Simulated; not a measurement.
BaF$_{2}$: moving Ba off its site

BaF$_{2}$, Fm-3m, a = 6.200 Å (as given, not relaxed at this level: 1.3 GPa). The program: PBE, PAW, 420 eV, Γ-centred 6×6×6 mesh on 3 atoms, Gaussian smearing 0.05 eV; no spin polarisation.

```yaml
crystal:
  lattice:
    - [0.00000, 3.10005, 3.10005]
    - [3.10005, 0.00000, 3.10005]
    - [3.10005, 3.10005, 0.00000]
  atoms:
    - { symbol: Ba, position: [0.00000, 0.00000, 0.00000] }
    - { symbol: F, position: [0.25000, 0.25000, 0.25000] }
    - { symbol: F, position: [0.75000, 0.75000, 0.75000] }
```

Atom 1 (Ba) moves by x along the unit vector (0.707, -0.707, 0.000), with its periodic images; all else is held. y is the free energy of the cell over the start, F the force along the path summed over the moved atoms. Symmetry makes y even in x.

```tsv
x (Å)	y (meV)	F (eV/Å)
-0.1000	?	?
-0.0500	4.19	0.17
0.0000	0.00	0.00
0.0125	0.26	-0.04
0.0250	1.04	-0.08
0.0375	2.35	-0.13
0.0625	6.55	-0.21
0.0750	9.46	-0.25
0.0875	12.90	-0.30
```

Fit y = c2 x² + c4 x⁴ to the energies of the other rows, give the force constant, and predict energy and force of the missing row.

Least squares on the rows shown. y = 1669.8 x² + 1998.9 x⁴. The force constant is 2 c2 = 3.34 eV/Å² (for all images moving together, not for a lone atom). The force −dy/dx at the missing row is 0.34 eV/Å (computed 0.34). At x = -0.1000 the fit asked for gives 16.90 meV. The run gave 16.89 meV, so the fit is 0.01 meV too high, a small miss on the scale of the series.

Time and hardware: 9 of the runs behind this (PBE single point; inputs of 3 atoms) took 1.3 to 6.7 s of wall time each (median 4.9 s), on one thread of Arm Neoverse V1. Launch command: `dft run input.yaml --threads 1 --pin off --max-ram 2560MiB --backend cpu --events-out ev --progress --plain --runs-dir out`. The hosts were shared, so the times are rough. The program was a development build.
